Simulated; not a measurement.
**Random displacements in SiO2**

All numbers below come from an electronic-structure code, DFT r2SCAN, scalar-relativistic, plane waves, PAW. Settings: plane waves to 500 eV, k-mesh 6×6×4 (Γ-centred), Gaussian smearing 0.05 eV. No spin polarisation. Energies are free energies at this smearing, counted from the undisturbed cell; pressure is positive in compression.

Zero of the scan (relaxed at this level; this form isn't the usual structure):

```yaml
crystal:
  lattice:
    - [5.05968, 0.00000, 0.00000]
    - [-2.52984, 4.38181, 0.00000]
    - [0.00000, 0.00000, 5.54109]
  atoms:
    - { symbol: Si, position: [0.00000, 0.50000, 0.33333] }
    - { symbol: Si, position: [0.50000, 0.50000, 0.66667] }
    - { symbol: Si, position: [0.50000, 0.00000, 0.00000] }
    - { symbol: O, position: [0.58350, 0.79175, 0.83333] }
    - { symbol: O, position: [0.79175, 0.58350, 0.50000] }
    - { symbol: O, position: [0.79175, 0.20825, 0.16667] }
    - { symbol: O, position: [0.41650, 0.20825, 0.83333] }
    - { symbol: O, position: [0.20825, 0.41650, 0.50000] }
    - { symbol: O, position: [0.20825, 0.79175, 0.16667] }
```

The atoms are displaced (Å, in the unstrained cell):

| atom | ux | uy | uz |
| --- | --- | --- | --- |
| Si1 | -0.058 | -0.155 | -0.020 |
| Si2 | 0.128 | 0.057 | -0.087 |
| Si3 | -0.010 | -0.008 | -0.033 |
| O4 | -0.030 | 0.022 | -0.051 |
| O5 | -0.051 | 0.067 | 0.125 |
| O6 | -0.033 | 0.094 | -0.002 |
| O7 | 0.011 | 0.029 | 0.007 |
| O8 | 0.058 | -0.065 | 0.097 |
| O9 | -0.017 | -0.040 | -0.035 |

Strain (Voigt, engineering shear): (0.0222, 0.0114, -0.0777, 0.0396, -0.0442, -0.0127).

Problem. What are the energy change, the stress and the forces?

Solution. ΔE = 461.1 meV/atom; stress (xx, yy, zz, yz, xz, xy; compression positive) (18.98, 16.83, 21.63, 2.63, -2.59, 12.08) GPa; gap on the mesh 5.74 eV.
```
atom Fx (eV/Å) Fy Fz
 Si1       5.03   13.40    9.66
 Si2     -15.03   -3.08   10.07
 Si3       0.79   -2.46   -0.03
  O4       0.20    0.55    0.50
  O5      16.43    2.87  -10.90
  O6      -3.18  -10.95   -7.29
  O7      -0.28    0.53   -0.23
  O8      -3.77   -0.02   -2.78
  O9      -0.18   -0.85    1.00
```

Cost: 1 run of about 1.1 core-minutes, on Arm Neoverse V2 (shared hosts).